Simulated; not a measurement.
**LiNbO2: single point with the program**

System: LiNbO2 (parent space group No. 194, strained and rattled), 8 atoms in the cell.

Input (lattice in Å, positions in fractions of it)
```yaml
crystal:
  lattice:
    - [2.919714, 0.031881, -0.03952]
    - [-1.432247, 2.514511, 0.000663]
    - [-0.141505, -0.078958, 10.369548]
  atoms:
    - { symbol: Li, position: [0.095991, 0.49202, 0.237165] }
    - { symbol: Li, position: [0.115065, 0.503437, 0.746582] }
    - { symbol: Nb, position: [0.412829, 0.138424, 0.986883] }
    - { symbol: Nb, position: [0.734955, 0.787805, 0.494259] }
    - { symbol: O, position: [0.419677, 0.144329, 0.368981] }
    - { symbol: O, position: [0.729861, 0.789162, 0.86505] }
    - { symbol: O, position: [0.408696, 0.12862, 0.616444] }
    - { symbol: O, position: [0.754657, 0.831154, 0.114261] }
kpoints:
  mp_grid: { grid: [5, 5, 1] }
hamiltonian:
  xc: r2scan
  pseudopotentials:
    kind: all_electron
    nuclear_model: point
    lapw: { basis_error: "0.25 meV" }
scf:
  occupations: { method: fermi_dirac, width: 0.15 }
  convergence: { dr2_threshold: "1e-9 eV" }
  max_iter: 300
output:
  forces: true
  stress: true
```

Theory: r²SCAN, all-electron LAPW, point nucleus.

Results

| Item | Value |
| --- | --- |
| Pressure | 24.8 kbar |
| Largest force | 1.304 eV/Å on Nb3 |
| Smearing term TS | 0.4 meV/atom |
| Electrons in bands | 100 |
| Irreducible k-points | 13 |
| CPU time | about 4 core-minutes on a shared host |

| atom | Fx (eV/Å) | Fy (eV/Å) | Fz (eV/Å) |
| --- | --- | --- | --- |
| Li1 | -0.006 | -0.010 | 0.320 |
| Li2 | -0.138 | -0.143 | -0.556 |
| Nb3 | -0.341 | 0.208 | 1.241 |
| Nb4 | 0.222 | 0.698 | -0.578 |
| O5 | -0.472 | -0.699 | -0.808 |
| O6 | 0.053 | 0.333 | -0.958 |
| O7 | 0.209 | 0.073 | 1.249 |
| O8 | 0.472 | -0.460 | 0.089 |

Stress tensor in GPa, compression positive:
```
-0.12 -3.52  4.39
-3.52 -0.23  0.97
 4.39  0.97  7.79
```

The k-mesh is coarse, so these values belong to this mesh and can lie far from the converged ones.
